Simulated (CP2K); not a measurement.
Here is a CP2K 2026.2 calculation.

Contents of tlfe2s2_scf.inp:

```
&GLOBAL
  PROJECT tlfe2s2_scf
  RUN_TYPE ENERGY_FORCE
  PRINT_LEVEL LOW
&END GLOBAL
&FORCE_EVAL
  METHOD QS
  STRESS_TENSOR ANALYTICAL
  &DFT
    BASIS_SET_FILE_NAME BASIS_MOLOPT_UZH
    POTENTIAL_FILE_NAME POTENTIAL_UZH
    UKS T
    MULTIPLICITY 8
    &MGRID
      CUTOFF 500
      REL_CUTOFF 60
      NGRIDS 4
    &END MGRID
    &QS
      METHOD GPW
      EPS_DEFAULT 1.0E-10
    &END QS
    &KPOINTS
      SCHEME MONKHORST-PACK 10 10 10
      GAMMA_CENTERED T
      SYMMETRY T
      SYMMETRY_BACKEND SPGLIB
    &END KPOINTS
    &SCF
      SCF_GUESS ATOMIC
      EPS_SCF 1.0E-6
      MAX_SCF 150
      ADDED_MOS 22 29
      CHOLESKY OFF
      EPS_EIGVAL 1.0E-7
      &DIAGONALIZATION ON
        ALGORITHM STANDARD
      &END DIAGONALIZATION
      &MIXING ON
        METHOD BROYDEN_MIXING
        ALPHA 0.2
        BETA 1.5
        NBUFFER 10
      &END MIXING
      &SMEAR ON
        METHOD FERMI_DIRAC
        ELECTRONIC_TEMPERATURE 580.23
      &END SMEAR
    &END SCF
    &XC
      &XC_FUNCTIONAL PBE
      &END XC_FUNCTIONAL
    &END XC
    &PRINT
      &KPOINTS ON
      &END KPOINTS
      &MULLIKEN ON
      &END MULLIKEN
      &MO ON
        ENERGIES T
        OCCUPATION_NUMBERS T
        &EACH
          QS_SCF 0
        &END EACH
        ADD_LAST NUMERIC
      &END MO
      &LOWDIN ON
      &END LOWDIN
      &HIRSHFELD ON
        SHAPE_FUNCTION DENSITY
      &END HIRSHFELD
    &END PRINT
  &END DFT
  &SUBSYS
    &CELL
      A 7.7036655062 0.0000000000 0.0000000000
      B 5.9969390085 4.8356162750 0.0000000000
      C -6.8503022574 -2.4178081375 2.5639861591
      PERIODIC XYZ
    &END CELL
    &COORD
      SCALED
      Tl  0.0000000000 0.0000000000 0.0000000000
      Fe  0.2500000000 0.7500000000 0.5000000000
      Fe  0.7500000000 0.2500000000 0.5000000000
      S   0.3527170000 0.3527170000 0.0000000000
      S   0.6472830000 0.6472830000 0.0000000000
    &END COORD
    &KIND Tl
      BASIS_SET TZVP-MOLOPT-PBE-GTH-q13
      POTENTIAL GTH-PBE-q13
    &END KIND
    &KIND Fe
      BASIS_SET TZVP-MOLOPT-PBE-GTH-q16
      POTENTIAL GTH-PBE-q16
      MAGNETIZATION 3.0
    &END KIND
    &KIND S
      BASIS_SET TZVP-MOLOPT-PBE-GTH-q6
      POTENTIAL GTH-PBE-q6
    &END KIND
    &PRINT
      &ATOMIC_COORDINATES ON
      &END ATOMIC_COORDINATES
      &CELL ON
      &END CELL
      &SYMMETRY ON
      &END SYMMETRY
    &END PRINT
  &END SUBSYS
  &PRINT
    &FORCES ON
    &END FORCES
    &STRESS_TENSOR ON
    &END STRESS_TENSOR
  &END PRINT
&END FORCE_EVAL
```

Potentials or basis: POTENTIAL_UZH Tl GTH-PBE-q13, Fe GTH-PBE-q16, S GTH-PBE-q6; TZVP-MOLOPT-PBE-GTH basis.

The run is started by

```bash
$ OMP_NUM_THREADS=1 cp2k.psmp -i tlfe2s2_scf.inp -o tlfe2s2_scf.out
```

**Question.** Estimate the largest force.

**Answer.** 0.193 eV/Å.

**Question.** Estimate the Hirshfeld charges.

**Answer.** Tl +0.24; Fe -0.00; S -0.12 e.

**Question.** What does it give for the pressure?

**Answer.** 1.3 GPa.

Forces on the atoms (eV/Å):
```
Tl   0.000  0.000  0.000
Fe  -0.001  0.002  0.000
Fe   0.001 -0.002  0.000
S    0.182  0.064 -0.002
S   -0.182 -0.064  0.002
```

Caveat: the basis of atomic orbitals isn't converged, which shifts pressures, moduli and gaps; only a ferromagnetic start was run, and an antiferromagnetic order may lie lower in energy. The run has no spin-orbit coupling, so splittings on Tl are missing.

The PBE single point behind this (5 atoms in its input) needed 28 min on one thread of Arm Neoverse N1. The host was shared with other jobs.
